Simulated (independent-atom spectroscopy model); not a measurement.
CeAs: electron backscattering and penetration

Material: CeAs, density 6.418 g/cm³ (from a cell in the Crystallography Open Database). Simulated by single-scattering Monte Carlo in a thick homogeneous target (6000 tracks per energy, so values carry statistical noise): Dirac partial-wave elastic cross sections of free atoms and continuous slowing down by the Joy-Luo formula, without straggling or secondary electrons. Tracks are followed down to 3 % of the beam energy or 100 eV, whichever is larger.

Beam tilt 0° from the normal.

| beam (keV) | backscatter coefficient | mean exit energy / beam energy | depth holding 99 % of tracks (nm) | median deposition depth (nm) | radius holding 90 % of exits (nm) |
| --- | --- | --- | --- | --- | --- |
| 10 | 0.39 | 0.74 | 500 | 150 | 250 |
| 25 | 0.40 | 0.74 | 2100 | 630 | 1200 |
| 30 | 0.40 | 0.73 | 2800 | 850 | 1600 |

Run: 2.6 s of CPU time on 1 thread of Intel(R) Xeon(R) Processor @ 2.60GHz (shared host), peak memory 0.87 GiB.
